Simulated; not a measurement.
Strain and the gap of CaCl2 (Pnnm)

A 6-atom cell of CaCl2 started from a crystallographic database, relaxed with r2SCAN. The symmetry is Pnnm (No. 58, orthorhombic); conventional cell a = 6.247 Å, b = 6.492 Å, c = 4.153 Å, 28.07 Å³ an atom. Around Ca lie 6 Cl at 2.74–2.75 Å; around Cl lie 3 Ca at 2.74–2.75 Å.

The axes x, y and z are those of this cell:
```
Ca Cl
1.0
     6.24700    0.00000    0.00000
     0.00000    6.49208    0.00000
     0.00000    0.00000    4.15322
Ca Cl
2 4
Direct
  0.00000 0.00000 0.00000
  0.50000 0.50000 0.50000
  0.27218 0.33246 0.00000
  0.72782 0.66754 0.00000
  0.77218 0.16754 0.50000
  0.22782 0.83246 0.50000
```

Unstrained: PBE gives a direct gap of 5.442 eV at Γ. The r2SCAN gap is direct at Γ: 6.025 eV. The HSE06 gap is direct at Γ: 7.034 eV. Meshes: PBE 4×4×6, r2SCAN 4×4×6, HSE06 2×2×4. Strains are changes of length per length. After each strain the atoms were relaxed again with r2SCAN in this cell and within any symmetry left, so distortions that break it or need a larger cell weren't tested; points keep the names that they have in the unstrained zone. Calculated for a static, non-magnetic cell.

Changes of the least gap in eV (an overlap counts as a negative gap):
```
                                                       strain  volume change (%)  space group     PBE  r2SCAN   HSE06  energy rise, r2SCAN (meV/atom)
                                     uniaxial -5.29 % along x               -5.3         Pnnm  -0.073  -0.085  -0.116                             8.7
epitaxial +3.89 % in the xy plane, free normal strain -2.38 %               +5.4         Pnnm  -0.196  -0.184  -0.201                            11.6
                                     uniaxial -3.98 % along z               -4.0         Pnnm  -0.028  -0.024  -0.034                             7.6
```

Uniaxial -5.29 % along x, other directions held. HSE06: the gap goes from 7.034 to 6.917 eV (-0.116 eV). Stress change with r2SCAN, compression positive: xx +2.04, yy +1.57, zz +0.99 GPa.

Epitaxial +3.89 % in the xy plane, free normal strain -2.38 %. HSE06: the gap goes from 7.034 to 6.833 eV (-0.201 eV). Stress change with r2SCAN, compression positive: xx -1.49, yy -1.88, zz -0.01 GPa.

Uniaxial -3.98 % along z, other directions held. HSE06: the gap goes from 7.034 to 7.000 eV (-0.034 eV). Stress change with r2SCAN, compression positive: xx +0.59, yy +0.80, zz +2.19 GPa.

The meshes of the hybrids are coarse, so their gaps aren't converged to the digits shown.

Wall time of the runs with 6 atoms in the input: PBE single point (4 runs), 3.5 to 4.3 s each; r2SCAN single point (4 runs), 7.3 to 9.1 s each; HSE06 single point (4 runs), 39 to 46 s each. They ran on 4 threads of Arm Neoverse V1. Launch command: `dft run input.yaml --threads 4 --pin off --max-ram 4608MiB --backend cpu --events-out ev --progress --plain --runs-dir out`. This isn't a like-for-like benchmark. The hosts were shared with other jobs. The program was a development build.
